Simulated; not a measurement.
# ZrRh (database structure): how the settings move a single-point run

Aim: see which settings change the result for ZrRh (database structure), by how much, and at what cost.

Program: an electronic-structure code. Level of theory: reference: DFT PBE, plane waves, PAW, scalar-relativistic, no spin polarisation. These are calculated values, not measurements.

## Step 1: The starting structure

Symmetry: Pm-3m, No. 221, cubic system. The conventional cell has a = 3.236 Å, b = 3.236 Å, c = 3.236 Å, α = 90.00°, β = 90.00°, γ = 90.00°. Rh (site symmetry m-3m) is surrounded by 8 Zr at 2.80 Å. Zr (site symmetry m-3m) is surrounded by 8 Rh at 2.80 Å.

Coordinates:

```cif
data_structure
_symmetry_space_group_name_H-M 'P 1'
_symmetry_Int_Tables_number 1
_cell_length_a 3.2356
_cell_length_b 3.2356
_cell_length_c 3.2356
_cell_angle_alpha 90.000
_cell_angle_beta 90.000
_cell_angle_gamma 90.000
_cell_volume 33.87
loop_
_atom_site_label
_atom_site_type_symbol
_atom_site_fract_x
_atom_site_fract_y
_atom_site_fract_z
_atom_site_occupancy
Rh1 Rh 0.00000 0.00000 0.00000 1
Zr1 Zr 0.50000 0.50000 0.50000 1
```

## Step 2: The reference run

Input file input.yaml:

```yaml
crystal:
  lattice:
    - [3.235602, 0.0, 0.0]
    - [0.0, 3.235602, 0.0]
    - [0.0, 0.0, 3.235602]
  atoms:
    - { symbol: Rh, position: [0.0, 0.0, 0.0] }
    - { symbol: Zr, position: [0.5, 0.5, 0.5] }
  symmetry: { tolerance: 0.0003 }
kpoints:
  mp_grid: { grid: [6, 6, 6], shift: [0, 0, 0] }
magnetization:
  spin_polarized: false
scf:
  occupations: { method: gaussian, width: 0.2273 }
hamiltonian:
  pseudopotentials: { kind: paw }
  xc: pbe
basis:
  ecutwfc: 420
output:
  forces: true
  stress: true
  eigenvalues: true
```

The run is started by

```console
dft run input.yaml --threads 1 --pin off --max-ram 2560MiB --backend cpu --events-out ev --progress --plain --runs-dir out
```

## Step 3: Changed: xc lda

input.yaml, as its differences from that of step 2:

```diff
@@ -17,3 +17,3 @@
   pseudopotentials: { kind: paw }
-  xc: pbe
+  xc: lda
 basis:
@@ -24 +24,5 @@
   eigenvalues: true
+  write_density: true
+  write_potential: true
+  elf: true
+  volumetric_format: npy
```

## Step 4: The same system, input altered

input.yaml, as its differences from that of step 2:

```diff
@@ -15,2 +15,3 @@
   occupations: { method: gaussian, width: 0.2273 }
+  convergence: { dr2_threshold: 0.0001 }
 hamiltonian:
```

## Step 6: Variant: eigensolver.kind davidson

input.yaml, as its differences from that of step 2:

```diff
@@ -15,2 +15,3 @@
   occupations: { method: gaussian, width: 0.2273 }
+  eigensolver: { kind: davidson }
 hamiltonian:
```

## Step 7: Changed: mp_grid.grid [8, 8, 8], xc_grid 4

input.yaml, as its differences from that of step 2:

```diff
@@ -10,3 +10,3 @@
 kpoints:
-  mp_grid: { grid: [6, 6, 6], shift: [0, 0, 0] }
+  mp_grid: { grid: [8, 8, 8], shift: [0, 0, 0] }
 magnetization:
@@ -20,2 +20,3 @@
   ecutwfc: 420
+  xc_grid: 4
 output:
@@ -24 +25,5 @@
   eigenvalues: true
+  write_density: true
+  write_potential: true
+  elf: true
+  volumetric_format: npy
```

(Steps that only read results are left out.)

What does the calculation give? Wanted: for each run, ending; energy change; pressure; gap; force.

The runs gave:

| run | ending | energy change | pressure (GPa) | gap (eV) | force (eV/Å) | cycles | time |
| --- | --- | --- | --- | --- | --- | --- | --- |
| reference | converged | 0 | 10.7 | 0.00 | 0.00 | 6 | 1 s |
| 1: xc lda | converged | not comparable | -0.6 | 0.00 | 0.00 | 6 | 1.4 s |
| 2: dr2_threshold 0.0001 | converged | 0.0 meV/atom | 10.7 | 0.00 | 0.00 | 6 | 1.1 s |
| 3: eigensolver.kind davidson | converged | 0.0 meV/atom | 10.7 | 0.00 | 0.00 | 6 | 1.5 s |
| 4: mp_grid.grid [8, 8, 8], xc_grid 4 | converged | -10.3 meV/atom | 9.9 | 0.00 | 0.00 | 6 | 2.1 s |

Times don't compare one to one where runs were asked for different outputs or read a saved state (see the inputs); cycles may leave out searches for a lower state.

Residual by cycle in the longest SCF loop of each run; runs are numbered as in the table. The quantity is the density residual dr2, in eV.

```csv
cycle,reference,run 1,run 2,run 3,run 4
1,0.011,0.0101,0.011,0.0107,0.00273
2,0.00687,0.00231,0.00687,0.00711,0.00148
3,1.2e-4,6.8e-6,1.2e-4,4.3e-5,5.0e-5
4,1.2e-5,1.7e-6,1.2e-5,1.8e-5,4.9e-6
5,1.3e-7,1.6e-7,1.3e-7,1.8e-7,2.6e-7
6,1.5e-9,3.2e-9,1.5e-9,2.0e-8,2.3e-9
```

Of the converged runs whose energies compare with the reference's, «mp_grid.grid [8, 8, 8], xc_grid 4» moves the energy most (-10.3 meV/atom).

The reference is no final answer either: it is run without spin, though an odd electron count or open d shells could carry moments; its mesh is coarse for a cell with so small a gap or none.

Cost: 5 timed runs behind this (inputs of 2 atoms) needed 1 to 2.1 s of wall time each (median 1.4 s), on one thread of Arm Neoverse V1. The hosts were shared with other jobs. The program was a development build.
